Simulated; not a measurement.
Gd2CCl2:

```
CELL_PARAMETERS angstrom
3.76330 0.00000 0.00000
-1.88165 3.25911 0.00000
0.00000 0.00000 9.45930
ATOMIC_POSITIONS crystal
Gd 0.66667 0.33333 0.64525
Gd 0.33333 0.66667 0.35475
Cl 0.66667 0.33333 0.16570
Cl 0.33333 0.66667 0.83430
C 0.00000 0.00000 0.50000
```

| Property | Result |
| --- | --- |
| Program | unnamed code |
| Task | single point |
| Functional | PBEsol |
| Potentials or basis | built-in PAW |
| Cutoff | 420 eV (not typed: the program's choice for these potentials) |
| k mesh | 8 × 8 × 3 |
| Occupations | fermi-dirac, width 0.05 eV |
| Spin | collinear spin, ferromagnetic start |
| Starting moments | [7.0, 7.0, 0.0, 0.0, 0.0] μB |

On this cell: pressure -3.0 GPa; largest force 0.474 eV/Å; net moment 14.00 μB per cell; site moments Gd +6.88; Cl -0.01; C -0.10 μB; band gap on the k mesh 0.44 eV, indirect (least direct gap 0.47 eV).

The same run follows on a disturbed copy (atoms moved at random, drawn with an rms of 0.05 Å):

```
CELL_PARAMETERS angstrom
3.76330 0.00000 0.00000
-1.88165 3.25911 0.00000
0.00000 0.00000 9.45930
ATOMIC_POSITIONS crystal
Gd 0.67924 0.34393 0.64024
Gd 0.33477 0.65602 0.34989
Cl 0.66772 0.33387 0.16657
Cl 0.33555 0.66764 0.83730
C 0.99355 0.99048 0.50013
```

What does the disturbed cell give?

The energy moves by +8.9 meV/atom; pressure -3.1 GPa; largest force 0.783 eV/Å; net moment 14.00 μB per cell; site moments Gd +6.86, +6.88; Cl -0.01; C -0.10 μB; band gap on the k mesh 0.44 eV, indirect (least direct gap 0.46 eV).

Forces in eV/Å, atoms in the order of the input:
```
Gd  -0.022 -0.188  0.676
Gd  -0.014  0.163  0.246
Cl   0.024 -0.081  0.251
Cl   0.004 -0.004 -0.783
C    0.008  0.109 -0.390
```

Stress tensor (GPa, compression positive):
```
-2.73 -0.08 -0.09
-0.08 -3.06 -0.33
-0.09 -0.33 -3.44
```

Caveats: odd divisions of the mesh miss points on the zone boundary, where band edges often lie, so the gap on the mesh can be too wide; spin-orbit coupling is left out, which moves the levels of the heavy elements; without U or exact exchange the f levels are misplaced, which can shift volumes; the PAW data sets come from PBE, with cores solved anew for the run's functional, which leaves a small shift of forces and pressure; this functional lacks dispersion, which binds the layers, so the pressure and a relaxed spacing across them are unreliable (some runs).

A k mesh can miss the band edges.

Run times: of two timed runs behind this (PBEsol single point; inputs of 5 atoms), the shorter needed 21 s of wall time and the longer 2.8 min, on 2 threads of Arm Neoverse V1. Launch command: `dft run input.yaml --threads 2 --pin off --max-ram 5632MiB --backend cpu --events-out ev --progress --plain --runs-dir out`. The hosts were shared, so the times are rough. The program was a development build.
